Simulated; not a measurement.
ZrO2, one structure, two calculations

Cell: a computed structure from the Materials Project (it need not be an observed phase), taken as it stands.

Space group Pbca (No. 61); a = 5.0981, b = 10.0931, c = 5.2714 Å.

| site | Wyckoff | site symmetry | x | y | z |
| --- | --- | --- | --- | --- | --- |
| Zr | 8c | 1 | 0.7531 | 0.3845 | 0.9659 |
| O9 | 8c | 1 | 0.6278 | 0.2899 | 0.6253 |
| O17 | 8c | 1 | 0.9975 | 0.4776 | 0.2612 |

One atom of each set is listed.

First run. Level of theory: DFT, PBE, plane waves and PAW, scalar-relativistic, 420 eV cutoff, Γ-centred 5×3×4 k-points, Fermi–Dirac smearing 0.02 eV.

```tsv
site	V_zz (10²¹ V/m²)	η
Zr	5.01	0.15
O9	-2.53	0.57
O17	-1.30	0.88
```

Second run. The same atoms and settings, except that the gradients are read without the response of the frozen cores to their surroundings (frozen_core: stored), which the first run includes.

Q: Given the first result, estimate the second.

A: 

```
site   V_zz     η  change of V_zz
  Zr   4.97  0.14           -0.04
  O9  -2.61  0.56           -0.08
 O17  -1.33  0.88           -0.03
```

The largest change of V_zz is on O9, from -2.53 to -2.61. In per cent, |V_zz| changes by -1 on Zr, +2 to +3 on O (all sites that start above 0.5).

Without spin–orbit coupling (the program notes it for Zr) the gradients can shift by some per cent, and by up to a factor of two, as the program warns.

Two timed runs behind this (inputs of 24 atoms) needed 74 s of wall time each, on one thread of Arm Neoverse V1. Launch command: `dft run input.yaml --threads 1 --pin off --max-ram 2560MiB --backend cpu --events-out ev --progress --plain --runs-dir out`. The hosts were shared, so the times are rough. The program was a development build.
